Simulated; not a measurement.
A crystal relaxed with r2SCAN has space group I4mm (No. 107) and a = 3.639 Å, c = 11.801 Å.

| atom | site | x | y | z |
| --- | --- | --- | --- | --- |
| Ca | 2a | 0.5000 | 0.5000 | 0.1435 |
| Xx | 2a | 0.0000 | 0.0000 | 0.3587 |
| Al | 2a | 0.0000 | 0.0000 | 0.0056 |
| O | 2a | 0.5000 | 0.5000 | 0.3327 |
| O | 2a | 0.0000 | 0.0000 | 0.1700 |
| O | 4b | 0.0000 | 0.5000 | 0.4947 |

With r2SCAN the valence top lies at X and the conduction bottom at M, 4.09 eV higher; the smallest vertical gap, at M, is 4.66 eV. HSE06 gives an indirect gap of 5.14 eV, from X to M; the least direct gap is 5.75 eV at M. Meshes: r2SCAN 10×10×10, HSE06 6×6×6. r2SCAN's ε∞ is 3.8 along x and y, 3.9 along z.

Q: Which element is Xx?
A. Lu
B. Sc
C. Y
D. La

A: C. Xx is Y: a 7-atom cell of CaYAlO4 (I4mm) from a materials database. Ca has 9 O at 2.23–2.59 Å; Y has 9 O at 2.23–2.59 Å; Al has 6 O at 1.82–2.04 Å; O has 1 Al at 2.04 Å and 1 Ca at 2.23 Å and 4 Y at 2.59 Å; O has 1 Al at 1.94 Å and 1 Y at 2.23 Å and 4 Ca at 2.59 Å; O has 2 Al at 1.82 Å and 2 Y at 2.43 Å and 2 Ca at 2.53 Å.

(Simulation; spin polarisation is off.)

Run times: 8 timed runs behind this (inputs of 7 atoms) took 11 s to 5.7 min of wall time each (median 55 s), on 2 threads of AMD EPYC 7R13 (Zen 3), plus one NVIDIA H100 GPU for 2 of the runs. The hosts were shared with other jobs. The program was a development build.
